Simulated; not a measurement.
CdIn2O4: do the settings matter for the field gradients?

Cell: a structure deposited in the COD.

```cif
data_CdIn2O4
_symmetry_space_group_name_H-M 'Fd-3m:1'
_symmetry_Int_Tables_number 227
_cell_length_a 9.1660
_cell_length_b 9.1660
_cell_length_c 9.1660
_cell_angle_alpha 90.000
_cell_angle_beta 90.000
_cell_angle_gamma 90.000
loop_
_atom_site_label
_atom_site_type_symbol
_atom_site_symmetry_multiplicity
_atom_site_Wyckoff_symbol
_atom_site_fract_x
_atom_site_fract_y
_atom_site_fract_z
Cd Cd 8 a 0.5000 0.5000 0.0000
In In 16 d 0.1250 0.1250 0.6250
O O 32 e 0.3650 0.3650 0.8650
```

One atom of each set is listed; the run and its k-mesh use a cell of 14 atoms with edges of 6.48, 6.48, 6.48 Å.

Reference run. All values are calculated (DFT, PBE, plane waves and PAW, scalar-relativistic, 420 eV cutoff, Γ-centred 4×4×4 k-points, Fermi–Dirac smearing 0.02 eV), not measured.

(1) The input is changed as follows: `basis.ecutwfc`: not typed → 250 eV; `scf.convergence.dr2_threshold`: not typed → 1e-11; `scf.lower_state_search`: not typed → light. What happens to V_zz (10²¹ V/m²) and η?

Answers

(1) 

```tsv
site	V_zz reference	η reference	V_zz changed	η changed
In	-3.59	0.00	-3.57	0.00
O	2.07	0.00	1.71	0.00
```

The largest change of V_zz is on O, from 2.07 to 1.71. In per cent, |V_zz| changes by -1 on In, -18 on O (all sites that start above 0.5). Sites without a gradient aren't listed. SCF iterations: 6 and 11. New warnings: cutoff below recommended. In the changed run the cutoff of 250 eV lies below the one recommended for these PAW files, so its values aren't converged ones.

On the reference run: At this cell the PBE pressure is 6 GPa, so with PBE the cell would grow if it were relaxed. The largest force is 0.8 eV/Å, so the atoms aren't at the calculated equilibrium and relaxing them would move these values. Without spin–orbit coupling (the program notes it for Cd and In) the gradients can shift by some per cent, and by up to a factor of two, as the program warns.

Of two timed runs behind this (inputs of 14 atoms), the shorter took 11 s of wall time and the longer 20 s, on one thread of Intel Xeon Platinum 8259CL (Skylake/Cascade Lake). Launch command: `dft run input.yaml --threads 1 --pin off --max-ram 2560MiB --backend cpu --events-out ev --progress --plain --runs-dir out`. The hosts were shared with other jobs. The program was a development build.
